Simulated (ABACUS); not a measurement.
The system is TePd.

```xyz
4
Lattice="4.1521 0.0000 0.0000 -2.0760 3.5958 0.0000 0.0000 0.0000 5.6719" Properties=species:S:1:pos:R:3 pbc="T T T"
Te    2.0761    1.1986    4.2539
Te    0.0000    2.3972    1.4180
Pd    0.0000    0.0000    2.8359
Pd    0.0000    0.0000    0.0000
```

```yaml
Program: ABACUS 3.10.1
Task: single point
Functional: PBEsol
Potentials_or_basis: PseudoDojo NC SR 0.4.1 PBEsol standard
Cutoff: 1129 eV
Density_cutoff: 4517 eV
Basis: plane waves
k_mesh: 7 × 7 × 5
Occupations: fermi-dirac, width 0.05 eV
Spin: no spin polarisation
```

On this cell: pressure -0.3 GPa; largest force under 0.003 eV/Å; band gap on the k mesh none (metal or under the smearing width).

The same run follows on a disturbed copy (atoms moved at random, drawn with an rms of 0.05 Å):

```
CELL_PARAMETERS angstrom
4.15210 0.00000 0.00000
-2.07605 3.59582 0.00000
0.00000 0.00000 5.67190
ATOMIC_POSITIONS crystal
Te 0.66944 0.33727 0.74893
Te 0.33547 0.66746 0.24351
Pd 0.01528 0.01172 0.50876
Pd 0.98641 0.00465 0.00052
```

Problem. What does the disturbed cell give?

Solution. The energy (extrapolated to zero smearing) moves by +6.5 meV/atom; pressure -0.1 GPa; largest force 0.437 eV/Å; band gap on the k mesh none (metal or under the smearing width).

Forces in eV/Å, atoms in the order of the input:
```
Te  -0.038  0.081  0.032
Te  -0.130  0.079  0.251
Pd  -0.060 -0.108 -0.419
Pd   0.228 -0.052  0.136
```

Stress tensor (GPa, compression positive):
```
 0.32  0.19  0.01
 0.19  0.16 -0.01
 0.01 -0.01 -0.77
```

Caveats: this set's palladium file may shift the pressure by some GPa.

Timing: of two timed runs behind this (PBEsol single point; inputs of 4 atoms), the shorter needed 34 s of wall time and the longer 2.9 min, on 4 MPI ranks of Intel Xeon 6975P-C (Granite Rapids). Launch command: `OMP_NUM_THREADS=1 mpirun -np 4 abacus > log`. The hosts were shared, so the times are rough.
